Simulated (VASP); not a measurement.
# Ag3Pt4 in VASP: the effect of Hubbard term

The system is Ag3Pt4, a slab with vacuum.

```
CELL_PARAMETERS angstrom
2.79535 0.00000 0.00000
-1.39767 2.42084 0.00000
0.00000 0.00000 29.23949
ATOMIC_POSITIONS crystal
Pt 0.33333 0.66667 0.25650
Pt 0.00000 0.00000 0.41883
Pt 0.66667 0.33333 0.58117
Pt 0.33333 0.66667 0.74350
Ag 0.66667 0.33333 0.33767
Ag 0.33333 0.66667 0.50000
Ag 0.00000 0.00000 0.66233
```

Alike in all runs:

| Property | Result |
| --- | --- |
| Program | VASP 6.6.1 |
| Task | single point |
| Functional | PBEsol |
| Potentials or basis | VASP PAW PBE potentials, release 64 (Pt, Ag) |
| Cutoff | 520 eV |
| k mesh | 8 × 8 × 1 |
| Occupations | fermi-dirac, width 0.05 eV |
| Spin | no spin polarisation |
| Dipole correction | yes |
| Further INCAR settings | ALGO = Fast; EDIFF = 1e-06 |

```csv
Hubbard term,largest force (eV/Å)
none,0.29
"Ag d U = 2 eV, Pt d U = 2 eV",0.42
"Ag d U = 3 eV, Pt d U = 3 eV",0.49
"Ag d U = 4 eV, Pt d U = 4 eV",0.56
"Ag d U = 5 eV, Pt d U = 5 eV",?
"Ag d U = 6 eV, Pt d U = 6 eV",0.73
"Ag d U = 8 eV, Pt d U = 8 eV",0.93
```

**Question.** What does the run with Hubbard term Ag d U = 5 eV, Pt d U = 5 eV give?

**Answer.** Largest force 0.64 eV/Å.

Worked out: A parabola through the other rows of the largest force, of slope 0.0853 eV/Å per eV there, gives 0.65 eV/Å, against the run's 0.64.

Caveats: the PAW data sets were made with another functional, which shifts forces and pressure a little; U without spin polarisation on a metal has little footing (some runs); the U is typed as a test and isn't derived for this compound (some runs).

Wall times with 7 atoms in the input: PBEsol single point, 4 min; PBEsol+U single point (6 runs), 3.6 to 4.6 min each. They ran on one MPI rank of Intel Xeon Platinum 8375C (Ice Lake). Launch command: `mpirun -np 1 vasp_std > vasp.out`. This isn't a like-for-like benchmark. The hosts were shared with other jobs, which can slow a run.
